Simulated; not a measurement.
Something may be wrong with this calculation of LaS.

The input input.yaml:

```yaml
crystal:
  lattice:
    - [0.0, 2.927, 2.927]
    - [2.927, 0.0, 2.927]
    - [2.927, 2.927, 0.0]
  atoms:
    - { symbol: La, position: [0.0, 0.0, 0.0] }
    - { symbol: S, position: [0.5, 0.5, 0.5] }
hamiltonian:
  xc: pbesol
  pseudopotentials: { kind: paw }
kpoints:
  mp_grid: { grid: [8, 8, 8] }
scf:
  occupations: { method: fermi_dirac, width: 0.05 }
  max_iter: 100
output:
  forces: true
  stress: true
  eigenvalues: true
relax:
  f_tol: 0.01
  max_steps: 1
  cell: { stress_tol: 0.05 }
```

Potentials or basis: built-in PAW.

The run is started by

```sh
$ dft run input.yaml --threads 2 --pin off --max-ram 5632MiB --backend cpu --events-out ev --progress --plain --runs-dir out
```

Output:

```text
Warning: RAYON_NUM_THREADS=2 ignored (pool sized by the plan → 2); use --threads N
The last accepted step is kept in <dir> (removed where the run ends without a failure and the disk answers)
Engine: dft, aarch64-unknown-linux-gnu
Pseudopotentials: kind: paw
Pseudopotential: La, paw, valence charge 11, recommended cutoff 420 eV (normal), La.paw
Pseudopotential: S, paw, valence charge 6, recommended cutoff 420 eV (normal), S.paw
Functional definition: PBEsol
  exchange = pbesol_x
  correlation = pbesol_c
Crystal: 2 atoms, lattice volume = 50.153 Å³
[... 46 lines left out ...]
  E_smearing   = -0.010698  (= −TS)
  E_closure    = -0.000000  (closes the sum)
  Σ components = -7050.647405   (vs F -7050.647405, Δ=0.00e0)
--- Forces (eV/Å), atoms counted from 1 ---
  atom   1  La    -0.00000000     0.00000000    -0.00000000
  atom   2  S      0.00000000    -0.00000000     0.00000000
  max |Σ_I F_I| component: 9.01e-30 eV/Å
--- Stress (GPa, compression-positive) ---
       -2.067435      -0.000000      -0.000000
       -0.000000      -2.067435      -0.000000
       -0.000000      -0.000000      -2.067435
  P = ⅓ Tr σ = -2.0674 GPa (-20.674 kbar)
--- Band table (eV; the first three rows and the last of 29) ---
  k-point 0: bands = ["-21.4120", "-4.9083", "-4.9083", "-4.9083", "-2.2635", "8.3707", "8.3707", "8.3707", "11.7722", "11.7722", "11.7722", "12.7506", "12.7506"]
  k-point 1: bands = ["-21.4007", "-5.1601", "-4.9170", "-4.9170", "-1.9735", "7.8534", "8.0607", "8.0607", "11.7065", "11.9921", "11.9921", "13.0588", "13.0588"]
  k-point 2: bands = ["-21.3732", "-5.6363", "-4.9377", "-4.9377", "-1.3977", "6.8947", "7.4829", "7.4829", "11.8409", "12.5197", "12.5197", "13.3358", "13.3358"]
  k-point 28: bands = ["-21.3101", "-5.4188", "-5.4084", "-5.4084", "-1.5727", "6.8929", "7.8713", "7.8713", "12.0427", "12.0427", "13.3348", "13.3348", "13.3965"]
End of that report.
this run last wrote the structure of step 1 to <dir>
Error: variable-cell relaxation did not converge after 1 steps: max|allowed force component| = 5.75e-30 eV/Å (threshold 1.0e-2), largest principal stress residual = 2.07e0 GPa on the free part of the cell (threshold 5.0e-2). Raise `relax.max_steps` over both its present limit and 1, loosen the thresholds, or start from a cell closer to the target (`relax.cell.p_target` or `relax.cell.sigma_target`). Where this run's directory can be resumed (`checkpoint.write`), a resume goes on for up to `relax.max_steps` more
```

Question: How did it end, and where is the flaw?

Answer: The calculation stopped without meeting its thresholds. The input holds a flaw that was put in on purpose: too few relaxation steps.

A sound run on the same cell differs in these lines of the main input:
```diff
@@ -16 +15,0 @@
-  max_iter: 100
@@ -23 +22 @@
-  max_steps: 1
+  max_steps: 40
```

Of two timed runs behind this (inputs of 2 atoms; 1 unconverged or failed), the shorter lasted 1.1 s of wall time and the longer 4.2 s, on 2 threads of Arm Neoverse V1. The hosts were shared with other jobs. The program was a development build.
